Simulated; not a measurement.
Runs of the program on Li2O. The structure is cubic, space group Fm-3m (No. 225). The conventional cell has a = 4.654 Å, b = 4.654 Å, c = 4.654 Å, α = 90.00°, β = 90.00°, γ = 90.00°. O (site symmetry m-3m) is surrounded by 8 Li at 2.02 Å. Li (site symmetry -43m) has 4 O at 2.02 Å as nearest neighbours. The cell comes from a database or a generator and needn't be the stable form of this composition.

| task | level | cutoff (eV) | gap on the mesh (eV) | pressure (GPa) | V0 of scaled cells (Å³/atom) | B0 (GPa) |
| --- | --- | --- | --- | --- | --- | --- |
| band structure | r2SCAN | 254 | 5.66 | -4.1 | - | - |
| band structure | PBE | 254 | 4.94 | -1.4 | - | - |
| band structure | LDA | 253 | 4.77 | -7.9 | - | - |
| equation of state | r2SCAN | - | - | - | 7.97 | (b) |
| equation of state | PBEsol | - | - | - | (a) | 83 |

Alike in all rows: potentials or basis all-electron LAPW, scalar-relativistic; no spin polarisation; cell as given; k mesh 10 × 10 × 10; smearing fermi-dirac 0.05 eV; basis error allowed 0.002 eV/atom.

Fill in the values left out.

(a) 7.99; (b) 87.

Time and hardware: 5 timed runs behind this (inputs of 3 atoms) took 2.9 to 11 s of wall time each (median 3.6 s), on 2 threads of Arm Neoverse V1 or Intel Xeon 6975P-C (Granite Rapids). The hosts were shared with other jobs. The program was a development build.
